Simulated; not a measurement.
**Sensitivity of the gradients in Na2Nb4O11 to the input**

Cell: an entry of the Crystallography Open Database (COD), its atoms then relaxed with PBE in this cell.

```cif
data_Na2Nb4O11
_symmetry_space_group_name_H-M 'C2/c'
_symmetry_Int_Tables_number 15
_cell_length_a 10.8400
_cell_length_b 6.1620
_cell_length_c 12.7450
_cell_angle_alpha 90.000
_cell_angle_beta 106.370
_cell_angle_gamma 90.000
loop_
_atom_site_label
_atom_site_type_symbol
_atom_site_symmetry_multiplicity
_atom_site_Wyckoff_symbol
_atom_site_fract_x
_atom_site_fract_y
_atom_site_fract_z
Na Na 8 f 0.5840 0.7475 0.5003
Nb5 Nb 8 f 0.6808 0.0716 0.7498
Nb9 Nb 4 c 0.2500 0.2500 0.0000
Nb11 Nb 4 e 0.5000 0.6200 0.7500
O13 O 8 f 0.6574 0.0949 0.5915
O17 O 4 e 0.5000 0.9952 0.7500
O19 O 8 f 0.6557 0.7500 0.7161
O23 O 8 f 0.5812 0.6394 0.9088
O27 O 8 f 0.1209 0.8719 0.7488
O31 O 8 f 0.7334 0.0146 0.9081
```

One atom of each set is listed; the run and its k-mesh use a cell of 34 atoms with edges of 6.23, 6.23, 12.74 Å.

Reference run. The numbers come from a DFT calculation (PBE, plane waves and PAW, scalar-relativistic, 420 eV cutoff, Γ-centred 4×4×2 k-points, Fermi–Dirac smearing 0.02 eV).

Q: The input is changed as follows: `basis.ecutwfc`: not typed → 14.7 Ry; `scf.algorithm`: not typed → direct_min. What happens to V_zz (10²¹ V/m²) and η?

A: 

```tsv
site	V_zz reference	η reference	V_zz changed	η changed
Na	0.31	0.22	0.29	0.37
Nb5	13.31	0.22	11.65	0.26
Nb9	1.98	0.31	1.32	0.39
Nb11	11.10	0.22	8.82	0.29
O13	-1.67	0.57	1.11	0.73
O17	-2.28	0.94	-1.22	0.89
O19	-1.76	0.40	-0.89	0.57
O23	-1.30	0.43	0.87	0.54
O27	2.65	0.51	1.43	0.58
O31	-1.34	0.60	0.95	0.51
```

The largest change of V_zz along a kept axis is on Nb11, from 11.10 to 8.82. In per cent, |V_zz| changes by -33 to -12 on Nb, -50 to -46 on O (all sites that start above 0.5, bar those whose gradient vanishes or changes sign or whose main axis turns by over 40°). Where |V_zz| stays above 0.1 and the axes keep their order, η moves most on O19, from 0.40 to 0.57. On O13, O31, O23 the largest principal value lies along another axis in the second run, so the two V_zz can't be compared directly. At these positions, which the reference run relaxed to, the changed run has forces up to 1.3 eV/Å, so its atoms aren't at their own equilibrium. Its pressure is 12 GPa, against 4 GPa in the reference run. New warnings: cutoff below recommended. In the changed run the cutoff of 200 eV lies below the one recommended for these PAW files, so its values aren't converged ones.

On the reference run: Without spin–orbit coupling (the program notes it for Nb) the gradients can shift by some per cent, and by up to a factor of two, as the program warns. The database positions were far from equilibrium, so the relaxed structure may not be the compound's real one.

Time and hardware: of two timed runs behind this (inputs of 34 atoms), the shorter took 7.7 min of wall time and the longer 15 min, on one thread of Arm Neoverse N1. Launch command: `dft run input.yaml --threads 1 --pin off --max-ram 3072MiB --backend cpu --events-out ev --progress --plain --runs-dir out`. The hosts were shared, and the program was a development build.
